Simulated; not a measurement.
# Mg2Ge under changes of volume

One of the cells (21.621 Å³/atom); the others are scaled copies at fixed shape and fractional positions:

```xyz
3
Lattice="0.0000 3.1890 3.1890 3.1890 0.0000 3.1890 3.1890 3.1890 0.0000" Properties=species:S:1:pos:R:3 pbc="T T T"
Ge    0.0000    0.0000    0.0000
Mg    4.7835    4.7835    4.7835
Mg    1.5945    1.5945    1.5945
```

| Item | Value |
| --- | --- |
| Program | unnamed code |
| Functional | PBEsol |
| Potentials or basis | built-in PAW |
| Cutoff | 420 eV (not typed: the program's choice for these potentials) |
| k mesh | 7 × 7 × 7 |
| Occupations | fermi-dirac, width 0.05 eV |
| Spin | no spin polarisation |

```csv
volume (Å³/atom),energy over the lowest point (meV/atom),pressure (GPa),gap on the mesh (eV)
20.324,10.87,3.2,0.17
20.756,3.95,1.9,0.19
21.188,?,?,?
21.621,0.00,-0.4,0.22
22.053,2.33,-1.3,0.24
22.486,7.16,-2.2,0.25
22.918,14.25,-3.0,0.27
```

What does the run at 21.188 Å³/atom give?

Energy over the lowest point 0.44 meV/atom; pressure 0.7 GPa; gap on the mesh 0.21 eV.

Worked out: A Birch-Murnaghan fit of order 3 (a polynomial in V^(-2/3)) to the other rows has its minimum at 21.47 Å³/atom with B0 = V·E''(V) = 53 GPa and B' = 4.1. It gives 0.44 meV/atom at 21.188 Å³/atom, against the run's 0.44, and -dE/dV = 0.7 GPa, against 0.7. A straight line through the other rows of the gap, of slope 0.812 eV per unit of ln V, gives 0.20 eV, against the run's 0.21.

Energies are extrapolated to zero smearing.

Caveats: odd divisions of the mesh miss points on the zone boundary, where band edges often lie, so the gap on the mesh can be too wide; the PAW data sets come from PBE, with cores solved anew for the run's functional, which leaves a small shift of forces and pressure.

A mesh can miss the band edges. Spin-orbit coupling on Ge is left out.

Timing: 7 timed runs behind this (PBEsol single point; inputs of 3 atoms) needed 1.5 to 1.9 s of wall time each (median 1.6 s), on 2 threads of Arm Neoverse N1. Launch command: `dft run input.yaml --threads 2 --pin off --max-ram 5632MiB --backend cpu --events-out ev --progress --plain --runs-dir out`. The hosts were shared, so the times are rough. The program was a development build.
